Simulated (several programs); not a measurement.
# Many methods on one cell: Ba2ZrO4 (I4/mmm)

Ba2ZrO4 (started from an entry of an open crystallographic database), relaxed with r2SCAN in the unnamed code, was computed with several methods. The symmetry is I4/mmm (No. 139, tetragonal); conventional cell a = 4.196 Å, c = 13.474 Å, 16.94 Å³ an atom. Around Ba lie 9 O at 2.63–2.97 Å; around Zr lie 6 O at 2.10–2.12 Å; around O lie 1 Zr at 2.12 Å and 5 Ba at 2.63–2.97 Å; around O lie 2 Zr at 2.10 Å and 4 Ba at 2.89 Å. The values are computed, spin-unpolarised, and not measurements.

```xyz
7
Lattice="-2.0980 2.0980 6.7370 2.0980 -2.0980 6.7370 2.0980 2.0980 -6.7370" Properties=species:S:1:pos:R:3 pbc="T T T"
Ba    0.0000    0.0000    4.7511
Ba    0.0000    0.0000    8.7230
Zr    0.0000    0.0000    0.0000
O     0.0000    0.0000    2.1180
O     0.0000    0.0000   11.3560
O     0.0000    2.0980    0.0000
O     2.0980    0.0000    0.0000
```

Gaps and times are for a single point on this cell; volume and bulk modulus come from each method's own relaxation or energy curve at fixed shape, which is too stiff where a cell has free coordinates or axes. Times are rough, from shared hosts (Arm Neoverse V2; NVIDIA H100 80GB HBM3), and each method has its own mesh and cell size. A dagger marks a closed or tiny gap in a crystal that DFT finds insulating: a failure of the method or a wrong SCF state. A double dagger marks a value from a curve with shape and coordinates held. The energy curve of PM7 (MOPAC) is jagged, so its SCF state, and with it the gap, is in doubt. PM6 (MOPAC), PM7 (MOPAC) treat a cluster of cells at its zone centre, which samples few k points: where these miss a band edge, the gap comes out too large for that reason alone. Gaps from k meshes are read at a limited set of points (mesh, symmetry points, PBE's band edges), so each method's own least gap may be somewhat smaller. xTB and the PM methods were fitted mostly to molecules, and can miss a solid's gap by electronvolts. Minimal bases can be far off for gaps. Times of the plane-wave rungs are withheld (a dash), since they come from other jobs, hosts and meshes; the meshes of hybrids and Hartree-Fock don't converge their gaps to the digits shown. d marks a direct gap, i an indirect one (no mark: not told apart), a dash a value that wasn't computed or didn't pass its checks.

```tsv
method	kind	gap (eV)	own volume (Å³/atom)	bulk modulus (GPa)	atoms computed	processor time
light PBE (260 eV, its own mesh)	light plane-wave	3.06 i	–	–	7	2.5 s
PM7 (MOPAC)	semi-empirical	0.00†	–	–	cluster	–
PBE	semilocal	3.12 i	17.20	117‡	7	–
PBE+SOC	semilocal	3.11 i	–	–	7	–
r2SCAN	semilocal	3.62 i	16.94	128‡	7	–
PBE/SZV (CP2K)	small basis	1.68 d	–	–	7	–
PM6 (MOPAC)	semi-empirical	3.24	–	–	cluster	–
PBE/DZVP (CP2K)	small basis	3.11 i	17.39‡	118‡	7	–
PBE0	hybrid	5.36 i	–	–	7	–
HSE06	hybrid	4.61 i	–	–	7	–
```

Against HSE06 (4.61 eV) and with closed or daggered gaps left aside, the nearest gap at the points sampled is that of PBE0 (+0.75 eV) and the farthest that of PBE/SZV (CP2K) (-2.93 eV). HSE06 is only a yardstick of convenience: for gaps this wide it usually falls short of measured ones, so a larger value can be the better one.

Volumes against r2SCAN's: PBE +1.5 %.

Runs without a result: GFN1-xTB (tblite) (single point), GFN2-xTB (tblite) (single point), GLLB-SC (GPAW) (single point, out of time).

Only the rows marked +SOC include spin-orbit coupling.
